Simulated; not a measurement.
Here is a calculation.

The input input.yaml:

```yaml
crystal:
  lattice:
    - [4.684, -1.698, 0.0]
    - [4.684, 1.698, 0.0]
    - [-3.8309299028, 0.0, 6.79325968]
  atoms:
    - { symbol: Nb, position: [0.8426, 0.8426, 0.8035] }
    - { symbol: Nb, position: [0.1574, 0.1574, 0.1965] }
    - { symbol: As, position: [0.14, 0.14, 0.528] }
    - { symbol: As, position: [0.86, 0.86, 0.472] }
    - { symbol: As, position: [0.5941, 0.5941, 0.8916] }
    - { symbol: As, position: [0.4059, 0.4059, 0.1084] }
hamiltonian:
  xc: pbesol
  pseudopotentials: { kind: paw }
  hubbard: { sites: [{ species: Nb, l: d, u_eff: 4.0 }] }
kpoints:
  mp_grid: { grid: [9, 9, 4] }
scf:
  occupations: { method: fermi_dirac, width: 0.05 }
  n_extra_bands: 15
output:
  forces: true
  stress: true
  eigenvalues: true
  dos: { projected: true, de: 0.05, nscf_kmesh: { grid: [14, 14, 6] } }
```

Potentials or basis: built-in PAW.

The run is started by

```sh
$ dft run input.yaml --threads 2 --pin off --max-ram 5632MiB --backend cpu --events-out ev --progress --plain --runs-dir out
```

Q: What does it give for the pressure?

A: -1.2 GPa.

Q: Estimate the band gap on the k mesh.

A: None (metal or under the smearing width).

Q: What does it give for the largest force?

A: 0.167 eV/Å.

Q: Predict the density of states at the Fermi level.

A: 0.21 states/eV per cell.

States per cell in windows of 0.5 eV (zero at the Fermi level; states under -8 eV left out):
| from (eV) | total | As 4p | Nb 4d | As 4s | Nb 5s | Nb 4p | Nb 4s |
| --- | --- | --- | --- | --- | --- | --- | --- |
| -8.0 | 0.00 | 0.00 | 0.00 | 0.00 | 0.00 | 0.00 | 0.00 |
| -7.5 | 0.00 | 0.00 | 0.00 | 0.00 | 0.00 | 0.00 | 0.00 |
| -7.0 | 0.00 | 0.00 | 0.00 | 0.00 | 0.00 | 0.00 | 0.00 |
| -6.5 | 0.06 | 0.04 | 0.01 | 0.00 | 0.01 | 0.00 | 0.00 |
| -6.0 | 1.06 | 0.75 | 0.20 | 0.02 | 0.06 | 0.01 | 0.01 |
| -5.5 | 1.72 | 1.19 | 0.34 | 0.06 | 0.08 | 0.01 | 0.01 |
| -5.0 | 1.38 | 0.95 | 0.28 | 0.08 | 0.05 | 0.01 | 0.01 |
| -4.5 | 1.38 | 0.94 | 0.29 | 0.08 | 0.05 | 0.01 | 0.01 |
| -4.0 | 1.46 | 0.94 | 0.34 | 0.09 | 0.06 | 0.01 | 0.01 |
| -3.5 | 1.72 | 1.01 | 0.52 | 0.09 | 0.06 | 0.01 | 0.01 |
| -3.0 | 2.05 | 1.19 | 0.69 | 0.08 | 0.04 | 0.01 | 0.00 |
| -2.5 | 3.04 | 1.62 | 1.25 | 0.07 | 0.04 | 0.02 | 0.00 |
| -2.0 | 3.37 | 1.66 | 1.55 | 0.05 | 0.03 | 0.02 | 0.00 |
| -1.5 | 2.49 | 1.24 | 1.14 | 0.03 | 0.02 | 0.01 | 0.00 |
| -1.0 | 1.72 | 0.81 | 0.84 | 0.02 | 0.01 | 0.01 | 0.00 |
| -0.5 | 0.55 | 0.23 | 0.30 | 0.01 | 0.00 | 0.00 | 0.00 |
| 0.0 | 0.34 | 0.10 | 0.22 | 0.02 | 0.00 | 0.00 | 0.00 |
| 0.5 | 1.57 | 0.38 | 1.04 | 0.09 | 0.01 | 0.00 | 0.00 |
| 1.0 | 1.88 | 0.51 | 1.15 | 0.13 | 0.02 | 0.00 | 0.00 |
| 1.5 | 2.04 | 0.54 | 1.19 | 0.20 | 0.02 | 0.00 | 0.00 |
| 2.0 | 2.31 | 0.57 | 1.39 | 0.24 | 0.02 | 0.00 | 0.00 |
| 2.5 | 2.14 | 0.59 | 1.27 | 0.15 | 0.03 | 0.00 | 0.00 |
| 3.0 | 2.29 | 0.82 | 1.20 | 0.12 | 0.03 | 0.00 | 0.00 |
| 3.5 | 1.67 | 0.76 | 0.70 | 0.07 | 0.03 | 0.00 | 0.00 |
| 4.0 | 2.09 | 1.07 | 0.78 | 0.05 | 0.03 | 0.00 | 0.00 |
| 4.5 | 2.07 | 1.10 | 0.71 | 0.03 | 0.03 | 0.00 | 0.00 |
| 5.0 | 2.08 | 1.11 | 0.61 | 0.04 | 0.07 | 0.00 | 0.00 |
| 5.5 | 1.66 | 0.81 | 0.44 | 0.03 | 0.12 | 0.00 | 0.01 |
| 6.0 | 0.89 | 0.17 | 0.07 | 0.03 | 0.25 | 0.00 | 0.01 |
| 6.5 | 1.15 | 0.19 | 0.07 | 0.04 | 0.29 | 0.00 | 0.01 |
| 7.0 | 1.34 | 0.22 | 0.06 | 0.05 | 0.30 | 0.00 | 0.01 |
| 7.5 | 1.27 | 0.16 | 0.05 | 0.03 | 0.20 | 0.00 | 0.01 |

Caveat: U without spin polarisation on a metal has little footing; the PAW data sets come from PBE, with cores solved anew for the run's functional, which leaves a small shift of forces and pressure; the U is typed as a test and isn't derived for this compound; the density of states is complete only up to the lowest level of the last band computed.

Timing: the run behind this (6 atoms in its input) took 21 s (wall time) on 2 threads of AMD EPYC 9R45 (Zen 5), with a peak memory of 1.9 GiB. The host was shared with other jobs. The program was a development build.
